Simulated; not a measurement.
Input and command of a calculation (plane waves; scalar-relativistic PAW potentials unless the input names others):

```yaml
crystal:
  lattice:
    - [-2.0246315446, -2.0246315446, -2.8630136682]
    - [-2.0246315446, -2.0246315446, 2.8630136682]
    - [-10.1231577228, 6.0738946336, 0.0]
  atoms:
    - { symbol: Al, position: [-0.15625, 0.34375, 0.3125] }
    - { symbol: Al, position: [0.46875, -0.03125, 0.0625] }
    - { symbol: Al, position: [-0.40625, 0.09375, 0.8125] }
    - { symbol: Al, position: [0.21875, -0.28125, 0.5625] }
    - { symbol: Al, position: [-0.03125, 0.46875, 0.0625] }
    - { symbol: Al, position: [0.09375, -0.40625, 0.8125] }
    - { symbol: Al, position: [-0.28125, 0.21875, 0.5625] }
    - { symbol: Al, position: [0.34375, -0.15625, 0.3125] }
    - { symbol: Cu, position: [-0.09375, -0.09375, 0.1875] }
    - { symbol: Cu, position: [0.03125, 0.03125, 0.9375] }
    - { symbol: Cu, position: [-0.34375, -0.34375, 0.6875] }
    - { symbol: Cu, position: [0.28125, 0.28125, 0.4375] }
basis:
  ecutwfc: "50 eV"
kpoints:
  mp_grid: { grid: [12, 12, 4] }
hamiltonian:
  xc: pbesol
scf:
  occupations: { method: gaussian, width: 0.15 }
  max_iter: 75
output:
  forces: true
  eigenvalues: true
  stress: true
```

```bash
dft run input.yaml --threads 2 --pin off --max-ram 5120MiB --backend cpu --events-out ev --progress --plain --runs-dir out
```

Abridged log:
```
Warning: crystal.symmetry: narrowed to the stabiliser of the k-point mesh — unitary ops 8 → 4; excluded 4 operations that carry a point of the 12×12×4 mesh (shift [0, 0, 0]) off the mesh (the run samples exactly the mesh kpoints.mp_grid names, as under crystal.symmetry.detect: false, and its converged state has the mesh's symmetry, not the crystal's; ε∞, the Born charges and the force constants of a linear response (`dielectric:` by the response, `phonons.method: dfpt`) are averaged over those of the crystal's operations that the state keeps within a tolerance, where `mesh_tensors`, `unaverage ...
Basis set: ecut = 50 eV, 165 PW (Γ), exchange–correlation on 20×20×60 points (8 copies of the dense FFT grid, shifted against one another)
Bands: 62, of which v1, the nominal top of the filled ones, is band 50 counted from 1 (49 counted from 0)
Symmetry: 4 space group operations
k-points: 164 of 576
SCF iter   1: F=—  HF=-28041.054690 eV  |F-HF|=—  |Δ(HF+E_count)|=         —  Δρ=2.27e0  dr2=7.39e3  ethr=1.77e-3  ⟨swp⟩=1.0  Hψ=24731  notcnv=0
SCF iter   2: F=—  HF=-21819.238151 eV  |F-HF|=—  |Δ(HF+E_count)|=    6.22e3  Δρ=3.22e-1  dr2=4.05e2  ethr=1.77e-3  ⟨swp⟩=16.7  Hψ=86449  notcnv=0  defer=529
SCF iter   3: F=—  HF=-21568.459424 eV  |F-HF|=—  |Δ(HF+E_count)|=    2.51e2  Δρ=6.74e-2  dr2=1.97e1  ethr=1.77e-3  ⟨swp⟩=11.0  Hψ=48985  notcnv=0  defer=724
SCF iter   4: F=—  HF=-21559.524503 eV  |F-HF|=—  |Δ(HF+E_count)|=    8.93e0  Δρ=1.92e-2  dr2=1.80e0  ethr=1.77e-3  ⟨swp⟩=8.7  Hψ=30936  notcnv=0  defer=624
SCF iter   5: F=—  HF=-21558.742504 eV  |F-HF|=—  |Δ(HF+E_count)|=   7.82e-1  Δρ=2.98e-3  dr2=3.24e-2  ethr=1.77e-3  ⟨swp⟩=3.7  Hψ=19182  notcnv=0  defer=655
SCF iter   6: F=—  HF=-21558.731155 eV  |F-HF|=—  |Δ(HF+E_count)|=   1.13e-2  Δρ=4.72e-4  dr2=8.38e-4  ethr=3.24e-5  ⟨swp⟩=2.3  Hψ=15222  notcnv=0  defer=644
SCF iter   7: F=—  HF=-21558.731016 eV  |F-HF|=—  |Δ(HF+E_count)|=   1.40e-4  Δρ=9.13e-5  dr2=3.54e-5  ethr=8.38e-7  ⟨swp⟩=2.5  Hψ=15131  notcnv=0  defer=644
SCF iter   8: F=—  HF=-21558.710988 eV  |F-HF|=—  |Δ(HF+E_count)|=   2.00e-2  Δρ=7.78e-5  dr2=5.09e-5  ethr=3.54e-8  ⟨swp⟩=3.3  Hψ=22066  notcnv=0  defer=643
SCF iter   9: F=—  HF=-21558.710980 eV  |F-HF|=—  |Δ(HF+E_count)|=   7.55e-6  Δρ=4.23e-5  dr2=1.43e-5  ethr=3.54e-8  ⟨swp⟩=1.5  Hψ=9759  notcnv=0  defer=642
SCF iter  10: F=-21558.710978 eV  HF=-21558.710978 eV  |F-HF|=2.59e-8  |Δ(HF+E_count)|=   2.63e-6  Δρ=2.64e-6  dr2=3.41e-8  ethr=1.00e-10  ⟨swp⟩=22.5  Hψ=79437  notcnv=0
SCF 1 converged in 10 iterations: F = -21558.710978 eV  dr2 = 3.41e-8
SCF converged after 10 iterations
Free energy (F): -21558.710978 eV
Harris-Foulkes:  -21558.710978 eV  (|F-HF|=2.59e-8)
Internal energy: -21558.680759 eV  (E = F + TS)
E sigma→0 (E₀):  -21558.695868 eV
Entropy (-TS):   -0.030219 eV (-2.518 meV/atom)
Fermi energy:    21.963376 eV
--- Forces (eV/Å), atoms counted from 1 ---
  atom   1  Al    -0.55361010     0.56151053     0.01408405
  atom   2  Al     0.00000000     0.00000000     0.00000000
  atom   3  Al     0.55361010    -0.56151053     0.01408405
  atom   4  Al     0.00000000     0.00000000    -0.01527025
  atom   5  Al     0.00000000     0.00000000     0.00000000
  atom   6  Al     0.55361010    -0.56151053    -0.01408405
  atom   7  Al     0.00000000     0.00000000     0.01527025
  atom   8  Al    -0.55361010     0.56151053    -0.01408405
  atom   9  Cu    -3.27722340     3.39228073     0.00000000
  atom  10  Cu     3.27722340    -3.39228073     0.00000000
  atom  11  Cu     0.11906759    -0.14107265     0.00000000
  atom  12  Cu    -0.11906759     0.14107265     0.00000000
--- Stress (GPa, compression-positive) ---
    -4611.632819     -10.395239       0.000000
      -10.395238   -4611.657810       0.000000
        0.000000       0.000000   -4622.039469
  P = ⅓ Tr σ = -4615.1100 GPa (-46151.100 kbar)
```

Question: Find the fault.

Answer: The fault is a cutoff far too low (basis.ecutwfc: 420 → "50 eV", the first being the value of the sound run). Setting it back cures it. The log, from which this was withheld above, says: «Warning: basis.ecutwfc = 50 eV is below the records' recommended 420 eV, and the density's cutoff is lower with it unless basis.ecutrho_ratio is high enough to keep the records' density cutoff: compare with a run at a higher cutoff» The run converged all the same, with an energy at zero smearing 749.6 eV/atom above the reference's, pressure -4615.11 GPa, largest force 4.717 eV/Å, no gap on the mesh, so convergence alone doesn't show that an input is right. A reference run from the same start on usual settings converged with pressure -0.02 GPa, largest force 0.334 eV/Å, no gap on the mesh.

It took 6.3 s on 2 threads of Intel(R) Xeon(R) Platinum 8488C (Sapphire Rapids), on a shared host, peak memory 0.48 GiB.